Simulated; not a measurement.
**LaSi3Ir: relaxation of cell and atoms with PBEsol**

The system is LaSi3Ir.

```
Ir La Si
1.0
    -2.13900    2.13900    4.91500
     2.13900   -2.13900    4.91500
     2.13900    2.13900   -4.91500
Ir La Si
1 1 3
Direct
  0.65530 0.65530 0.00000
  0.00000 0.00000 0.00000
  0.41120 0.41120 0.00000
  0.26150 0.76150 0.50000
  0.76150 0.26150 0.50000
```

* Program: an electronic-structure code
* Task: relaxation of cell and atoms
* Functional: PBEsol
* Potentials or basis: built-in PAW
* Cutoff: 420 eV (not typed: the program's choice for these potentials)
* k mesh: 9 × 9 × 9
* Occupations: fermi-dirac, width 0.05 eV
* Spin: no spin polarisation

```
Relaxed volume                         : 17.77 Å³/atom
Relaxed cell                           : a = 5.755 Å, b = 5.755 Å, c = 5.755 Å, α = 136.61°, β = 136.61°, γ = 63.04°
Space group after relaxing (to 0.05 Å) : I4mm (No. 107)
Energy gained by relaxing              : 2.1 meV/atom
Ionic steps                            : 6
Pressure after relaxing                : 0.0 GPa
```

Forces in eV/Å, atoms in the order of the input:
```
Ir   0.000  0.000 -0.001
La   0.000  0.000  0.000
Si   0.000  0.000  0.002
Si   0.000  0.000 -0.001
Si   0.000  0.000 -0.001
```

Step by step:
```csv
step,energy change (eV),largest force (eV/Å),volume (Å³)
1,0.0000,0.3094,89.95
2,-0.0090,0.1125,88.40
3,-0.0105,0.0307,88.77
4,-0.0107,0.0115,88.85
5,-0.0107,0.0023,88.83
6,-0.0105,0.0023,88.83
```

Final structure:
```
Ir La Si
1.0
    -2.12748    2.12748    4.90638
     2.12748   -2.12748    4.90638
     2.12748    2.12748   -4.90638
Ir La Si
1 1 3
Cartesian
  0.0000 0.0000 6.4140
  0.0000 0.0000 -0.0107
  0.0000 0.0000 4.0463
  2.1275 0.0000 2.5739
  0.0000 2.1275 2.5739
```

Run time: 27 s on 2 threads of Intel(R) Xeon(R) 6975P-C (Granite Rapids), with other jobs on the host, peak memory 0.51 GiB.

Caveat: the plane-wave basis is chosen anew once the cell has moved, so the energies of steps on either side of that aren't comparable; the PAW data sets come from PBE, with cores solved anew for the run's functional, which leaves a small shift of forces and pressure. Spin-orbit coupling is left out, which matters for the levels of Ir, La.
